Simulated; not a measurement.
# TaAl3: stress in a strained cell, part 2 of 2

Aim: deform TaAl3 (zz strain of -2 %) and compute stress, forces and field gradients with LAPW, PAW and all-electron datasets made for the crystal.

DFT LDA; a database cell (COD). «Crystal datasets» are all-electron PAW datasets made for this crystal. The steps go on from the part before.

## (5) All-electron PAW on datasets made for the crystal

The input, input.yaml:

```yaml
crystal:
  lattice:
    - [-1.9206, 1.9206, 4.184698]
    - [1.9206, -1.9206, 4.184698]
    - [1.9206, 1.9206, -4.184698]
  atoms:
    - { symbol: Ta, position: [0.5, 0.5, 0.0] }
    - { symbol: Al, position: [0.0, 0.0, 0.0] }
    - { symbol: Al, position: [0.75, 0.25, 0.5] }
    - { symbol: Al, position: [0.25, 0.75, 0.5] }
kpoints:
  mp_grid: { grid: [15, 15, 15] }
scf:
  occupations: { method: fermi_dirac, width: 0.05 }
hamiltonian:
  xc: lda
  pseudopotentials: { kind: all_electron, datasets: crystal }
output:
  forces: true
  stress: true
  eigenvalues: true
  efg: { contact_densities: true }
```

The run is started by

```bash
$ dft run input.yaml --threads 1 --pin off --max-ram 4096MiB --backend cpu --events-out ev --progress --plain --runs-dir out
```

Standard output:

```text
hamiltonian.pseudopotentials.datasets: crystal makes datasets for this crystal and solves the spheres of its atoms anew in each pass: cutoff 260.0 eV, the density's 1040.0 eV; for an error of 0.50 meV an atom under PBE, 2.0 meV for the cell; an energy difference from a run of another recipe may be off by several times the error for the cell, under r2SCAN by more, where some 0.1 meV an atom stays at smaller errors; Al in spheres of 1.339 Å, 11 of its electrons in bands; Ta in spheres of 1.376 Å, 13 of its electrons in bands, 14 on its site; only band paths and densities of states list, in semicore columns, the levels of the semicore shells that are solved separately: 4f of Ta
Ta: output.efg is read without spin–orbit coupling, which moves field gradients at and beside such atoms by some per cent and up to a factor of two; PAW files take it under magnetization.noncollinear and magnetization.spin_orbit
Engine: dft
Pseudopotentials: kind: all_electron
Pseudopotential: Ta, paw, valence charge 27, recommended cutoff 260 eV (normal), Koelling and Harmon's equation, gaussian nucleus
Pseudopotential: Al, paw, valence charge 11, recommended cutoff 260 eV (normal), Koelling and Harmon's equation, gaussian nucleus
Functional definition: SPW92
  exchange = slater_x
  correlation = pw_c
Crystal: 4 atoms, lattice volume = 61.744 Å³
Basis set: ecut = 260 eV, 583 PW (Γ)
Bands: 28, of which v1, the nominal top of the filled ones, is band 23 counted from 1 (22 counted from 0)
Symmetry: 16 space group operations
Space group: I4/mmm (ITA 139), of the structure as read, at distance tolerance 4.0e-5 Å
k-points: 288 of 3375
Non-local potential: Ta, projectors of the file, l = 0: 2, l = 1: 2, l = 2: 2
Non-local potential: Al, projectors of the file, l = 0: 3, l = 1: 3
PAW form: soft (Blöchl's): semilocal exchange-correlation on the pseudo side does not see the compensation charge
PAW one-centre angular grid: Ta, 590 points (default); XC on its mesh's 1823 points in the sphere
PAW one-centre angular grid: Al, 110 points (default); XC on its mesh's 1995 points in the sphere
Initial density: superposition of atomic densities (neutral atoms: chi_scale 0, normalization atom)
Initial wavefunctions: pseudopotential atomic-orbital guess
Functional: x = slater, c = lda
iter 1 solved again at ethr=5.20e-3 eV; its pass at ethr=1.00e-1 eV (dr2=2.39e0 eV) is discarded
SCF iter   1: F=—  HF=-444070.610150 eV  |F-HF|=—  |Δ(HF+E_count)|=         —  Δρ=5.42e-2  dr2=2.73e0  ethr=5.20e-3  ⟨swp⟩=3.6  Hψ=41244  notcnv=0
preconditioner: auto → Kerker (q_TF=auto, 2.598 Å⁻¹)  [metal: Δε(μ)=0.004 eV  Ē_g=6.863 eV  σ=0.050 eV  W_gap=0.02  n_scr=14 (ndim 8)  ℏωp=17.7 eV  f_vac=0.000  D(μ)=0.97/eV (n_scr^D=2)]
SCF iter   2: F=—  HF=-444070.056165 eV  |F-HF|=—  |Δ(HF+E_count)|=   5.54e-1  Δρ=3.20e-2  dr2=8.41e-1  ethr=5.20e-3  ⟨swp⟩=2.9  Hψ=16625  notcnv=0  defer=2
SCF iter   3: F=—  HF=-444069.848186 eV  |F-HF|=—  |Δ(HF+E_count)|=   2.08e-1  Δρ=9.75e-3  dr2=8.80e-2  ethr=1.83e-3  ⟨swp⟩=4.0  Hψ=20008  notcnv=0  defer=3
SCF iter   4: F=—  HF=-444069.866021 eV  |F-HF|=—  |Δ(HF+E_count)|=   1.78e-2  Δρ=4.44e-3  dr2=2.01e-2  ethr=1.91e-4  ⟨swp⟩=2.9  Hψ=18650  notcnv=0  defer=55
SCF iter   5: F=—  HF=-444069.864068 eV  |F-HF|=—  |Δ(HF+E_count)|=   1.95e-3  Δρ=1.95e-3  dr2=3.00e-3  ethr=4.36e-5  ⟨swp⟩=3.1  Hψ=18398  notcnv=0  defer=2
SCF iter   6: F=—  HF=-444069.863548 eV  |F-HF|=—  |Δ(HF+E_count)|=   5.20e-4  Δρ=7.27e-4  dr2=3.71e-4  ethr=6.52e-6  ⟨swp⟩=3.0  Hψ=21018  notcnv=0  defer=3
SCF iter   7: F=—  HF=-444069.861982 eV  |F-HF|=—  |Δ(HF+E_count)|=   1.57e-3  Δρ=4.68e-4  dr2=1.74e-4  ethr=8.06e-7  ⟨swp⟩=3.0  Hψ=20019  notcnv=0  defer=3
iter 8 solved again at ethr=1.54e-8 eV; its pass at ethr=3.79e-7 eV (dr2=7.07e-6 eV) is discarded
SCF iter   8: F=—  HF=-444069.862506 eV  |F-HF|=—  |Δ(HF+E_count)|=   5.23e-4  Δρ=1.10e-4  dr2=7.12e-6  ethr=1.54e-8  ⟨swp⟩=2.0  Hψ=36502  notcnv=0  defer=2
SCF iter   9: F=—  HF=-444069.862516 eV  |F-HF|=—  |Δ(HF+E_count)|=   1.03e-5  Δρ=2.25e-4  dr2=7.04e-5  ethr=1.54e-8  ⟨swp⟩=3.7  Hψ=17094  notcnv=0
SCF iter  10: F=—  HF=-444069.862505 eV  |F-HF|=—  |Δ(HF+E_count)|=   1.06e-5  Δρ=5.64e-5  dr2=4.30e-6  ethr=1.54e-8  ⟨swp⟩=3.7  Hψ=19695  notcnv=0
SCF iter  11: F=—  HF=-444069.862504 eV  |F-HF|=—  |Δ(HF+E_count)|=   1.56e-6  Δρ=1.74e-5  dr2=3.75e-7  ethr=9.36e-9  ⟨swp⟩=3.0  Hψ=15837  notcnv=0
SCF iter  12: F=-444069.862504 eV  HF=-444069.862504 eV  |F-HF|=3.09e-9  |Δ(HF+E_count)|=   8.47e-8  Δρ=2.94e-6  dr2=6.13e-9  ethr=8.14e-10  ⟨swp⟩=3.1  Hψ=16227  notcnv=0
SCF 1 converged in 12 iterations: F = -444069.862506 eV  dr2 = 6.13e-9
  Residual-converged pass: ⟨swp⟩=4.1  Hψ=18361  notcnv=0  max |occ|·‖R‖ = 6.7e-6 eV (tolerance 6.7e-6 eV)  dr2=5.70e-9  dr2_onsite=1.80e-9  max |Δocc| = 4.7e-10
SCF converged after 12 iterations
Free energy (F): -444069.862506 eV
Harris-Foulkes:  -444069.862506 eV  (|F-HF|=3.09e-9)
Internal energy: -444069.856837 eV  (E = F + TS)
E sigma→0 (E₀):  -444069.859671 eV
Entropy (-TS):   -0.005669 eV (-1.417 meV/atom)
Past the cutoff: the bands carry plane waves up to 1.75 times it, of which those up to 1.5 times it add -0.000230 eV an atom, each by itself; the spheres take 0.000233 eV an atom off the energy for waves past 1.75 times it
By the cutoff:   a pressure is off by up to 0.007 GPa (1.2 times the spheres' own share and the shells' term, over an atom's volume, and 0.004 GPa: a bound that held against runs at twice the plane waves)
Past the cutoffs: a stress includes 0.0032 GPa for waves and charges beyond them, in addition to the slope of what the spheres take
In the spheres:  the bands' charges fall short by 4.8e-6 e at most (sound up to 1e-3), those of shells solved beside the bands by 1.6e-8 e (sound up to 5e-4)
Fermi energy:    15.091140 eV
--- Per-component energies (eV) ---
  The terms above E_closure are by the made datasets' own strengths, without shells solved beside the bands.
--- Forces (eV/Å), atoms counted from 1 ---
  atom   1  Ta     0.00000000     0.00000000    -0.00000000
  atom   2  Al     0.00000000     0.00000000     0.00000000
  atom   3  Al     0.00000000    -0.00000000     0.00000000
  atom   4  Al     0.00000000     0.00000000     0.00000000
  max |Σ_I F_I| component: 6.94e-18 eV/Å
--- Stress (GPa, compression-positive) ---
       -3.895731       0.000000       0.000000
        0.000000      -3.895731      -0.000000
        0.000000      -0.000000       0.921955
  P = ⅓ Tr σ = -2.2898 GPa (-22.898 kbar)
  It holds what live shells' own plane waves past their cutoff add
--- PAW observables at the nuclei: V_zz in 10²¹ V/m², potentials from the cell's mean, atoms counted from 1 ---
  atom   1  Ta V_zz =   -26.519971   η = 0.0000   by run symmetry: allowed
            electrostatic potential = -14485.731517 V   contact ρ = 8119512.093480 e/Å³
  atom   2  Al V_zz =    +4.242782   η = 0.0000   by run symmetry: allowed
            electrostatic potential = -1232.601462 V   contact ρ = 9993.046832 e/Å³
  atom   3  Al V_zz =    -1.133552   η = 0.0000   by run symmetry: allowed
            electrostatic potential = -1232.732087 V   contact ρ = 9990.009660 e/Å³
  atom   4  Al V_zz =    -1.133552   η = 0.0000   by run symmetry: allowed
            electrostatic potential = -1232.732087 V   contact ρ = 9990.009660 e/Å³
--- Band table (eV; the first three rows and the last of 288) ---
  k-point 0: bands = ["-87.1753", "-86.9752", "-86.9709", "-52.4497", "-49.4231", "-49.3514", "-49.3514", "-49.1881", "-49.1881", "-49.1674", "-49.1674", "-49.1568", "-49.1532", "-19.0788", "-19.0788", "-18.8933", "4.1081", "11.2077", "12.1713", "12.2767", "12.7785", "12.7785", "15.2176", "16.3813", "16.3813", "16.7676"]
  k-point 1: bands = ["-87.1753", "-86.9751", "-86.9710", "-52.4496", "-49.4231", "-49.3514", "-49.3513", "-49.1882", "-49.1871", "-49.1684", "-49.1674", "-49.1568", "-49.1533", "-19.0810", "-19.0806", "-18.8930", "4.2100", "11.2997", "11.9521", "12.1421", "12.5003", "13.1363", "14.6384", "16.5064", "16.5670", "17.0600"]
  k-point 2: bands = ["-87.1753", "-86.9748", "-86.9713", "-52.4495", "-49.4231", "-49.3514", "-49.3513", "-49.1884", "-49.1844", "-49.1712", "-49.1672", "-49.1566", "-49.1535", "-19.0871", "-19.0858", "-18.8922", "4.5120", "11.5473", "11.5641", "11.8921", "12.0757", "13.5822", "13.5861", "16.7278", "16.8240", "16.8668"]
  k-point 287: bands = ["-87.1753", "-86.9751", "-86.9710", "-52.4498", "-49.4228", "-49.3514", "-49.3514", "-49.1878", "-49.1878", "-49.1677", "-49.1677", "-49.1569", "-49.1532", "-19.0814", "-19.0791", "-18.8996", "6.3581", "6.4720", "11.4385", "13.1635", "13.6151", "14.3821", "14.9763", "15.0566", "15.5069", "18.2570"]
```

Wall time 6.7 min (1 thread of Intel Xeon at 2.50GHz (Skylake/Cascade Lake), shared host); peak memory 2.8 GiB.

Read from it: pressure -2.29 GPa; no gap; Vzz Ta1 -26.52 (η = 0.00), Al2 4.24 (η = 0.00), Al3 -1.13 (η = 0.00) (10²¹ V/m²).

## (6) Stress and forces compared

Stress (GPa, compression positive):

| method | xx | yy | zz | yz | xz | xy |
| --- | --- | --- | --- | --- | --- | --- |
| LAPW | -3.89 | -3.89 | 0.93 | 0.00 | 0.00 | 0.00 |
| PAW | -3.75 | -3.75 | 1.04 | 0.00 | 0.00 | 0.00 |
| crystal datasets | -3.90 | -3.90 | 0.92 | 0.00 | 0.00 | 0.00 |

| method | pressure (GPa) | Vzz Ta1 (10²¹ V/m²) | Vzz Al2 (10²¹ V/m²) | Vzz Al3 (10²¹ V/m²) | SCF cycles, by the record's count |
| --- | --- | --- | --- | --- | --- |
| LAPW | -2.29 | – | – | – | 9 |
| PAW | -2.15 | -26.93 | 4.24 | -1.13 | 6 |
| crystal datasets | -2.29 | -26.52 | 4.24 | -1.13 | 12 |

## (7) What came out

This closing draws on all 2 parts.

```
                                 quantity                                              value
                                 pressure  LAPW -2.29, PAW -2.15, crystal datasets -2.29 GPa
largest shear or deviatoric stress (LAPW)                                           3.21 GPa
```

In words: The largest part of the stress beyond the pressure is 3.21 GPa in size, in the zz component; the atoms are carried along and not relaxed. No run of the undeformed cell stands beside it, so pressure and stress hold what the given cell had before the change, as far as its symmetry allows. PAW: stress within 0.15 GPa of LAPW. Crystal datasets: stress within 0.01 GPa of LAPW. Spin-orbit coupling is left out, though the cell holds Ta; in elements this heavy it can shift bands and gaps by tenths of an eV.
